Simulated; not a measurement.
# How much do the gradients of B6As depend on the method?

Cell: a computed structure from the Materials Project (it need not be an observed phase), taken as it stands.

Space group R-3m:H (No. 166); a = 6.1368, c = 11.8948 Å, γ = 120.00°.

| site | Wyckoff | site symmetry | x | y | z |
| --- | --- | --- | --- | --- | --- |
| B1 | 18h | .m | 0.8968 | 0.7936 | 0.1185 |
| B3 | 18h | .m | 0.1831 | 0.8169 | 0.6387 |
| As | 6c | 3m | 0.0000 | 0.0000 | 0.6006 |

One atom of each set is listed; the run and its k-mesh use a cell of 14 atoms with edges of 5.32, 5.32, 5.32 Å.

First run. The numbers come from a DFT calculation (PBE, plane waves and PAW, scalar-relativistic, 420 eV cutoff, Γ-centred 6×6×6 k-points, Fermi–Dirac smearing 0.05 eV).

```tsv
site	V_zz (10²¹ V/m²)	η
B1	-1.25	0.25
B3	0.28	0.66
As	18.77	0.00
```

Second run. The same atoms and settings, except that the functional is PBEsol.

**Question.** Given the first result, estimate the second.

**Answer.** 

```tsv
site	V_zz	η	change of V_zz
B1	-1.24	0.26	+0.01
B3	0.28	0.64	0.00
As	18.97	0.00	+0.20
```

The largest change of V_zz is on As, from 18.77 to 18.97. In per cent, |V_zz| changes by -1 on B, +1 on As (all sites that start above 0.5).

Run times: of two timed runs behind this (inputs of 14 atoms), the shorter needed 22 s of wall time and the longer 23 s, on one thread of Intel Xeon Platinum 8259CL (Skylake/Cascade Lake). Launch command: `dft run input.yaml --threads 1 --pin off --max-ram 2560MiB --backend cpu --events-out ev --progress --plain --runs-dir out`. The hosts were shared with other jobs. The program was a development build.
